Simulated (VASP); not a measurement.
Wanted: the native input for a VASP 6.6.1 run.

| Item | Value |
| --- | --- |
| Task | single point |
| Functional | PBEsol |
| Potentials or basis | VASP PAW PBE potentials, release 64 (Li_sv, C) |
| Cutoff | 520 eV |
| k mesh | 8 × 8 × 8 |
| Occupations | gaussian, width 0.02 eV |
| Spin | no spin polarisation |
| Dipole correction | no |
| Further INCAR settings | ALGO = Normal; EDIFF = 1e-06; NBANDS = 15 |

The structure of LiC lies in POSCAR:

```
LiC
1.0
   -1.7870997593      2.4024732294      2.6530119691
    1.7870997593     -2.4024732294      2.6530119691
    1.7870997593      2.4024732294     -2.6530119691
Li C
2 2
Direct
    0.7385590321      0.2385590321      0.5000000000
    0.2614409679      0.7614409679      0.5000000000
    0.8692384319      0.0000000000      0.8692384319
    0.1307615681      0.0000000000      0.1307615681
```

The cell comes from a database or a generator and needn't be the stable form of this composition.

The input as run:

INCAR

```
SYSTEM = LiC
PREC = Accurate
ENCUT = 520
EDIFF = 1E-6
ISMEAR = 0
SIGMA = 0.02
LREAL = .FALSE.
LASPH = .TRUE.
NELM = 100
ALGO = Normal
ISIF = 2
LWAVE = .FALSE.
LCHARG = .TRUE.
GGA = PS
LELF = .TRUE.
LVHAR = .TRUE.
NBANDS = 15
```

KPOINTS

```
regular mesh
0
G
  8 8 8
  0 0 0
```

Potentials or basis: VASP PAW PBE potentials, release 64 (Li_sv, C).

Command:

```console
$ cat potpaw_PBE.64/Li_sv/POTCAR potpaw_PBE.64/C/POTCAR > POTCAR
$ mpirun -np 1 vasp_std > vasp.out
```

It gave:

* Largest force: 0.159 eV/Å
* Band gap on the k mesh: 3.16 eV, indirect (least direct gap 3.44 eV)

Caveat: the standard files for N, O and F lose accuracy on very short bonds; the PAW data sets were made with another functional, which shifts forces and pressure a little.

Wall time 35 s on 1 thread of Intel(R) Xeon(R) 6975P-C (Granite Rapids), with other jobs on the host, peak memory 0.19 GiB.
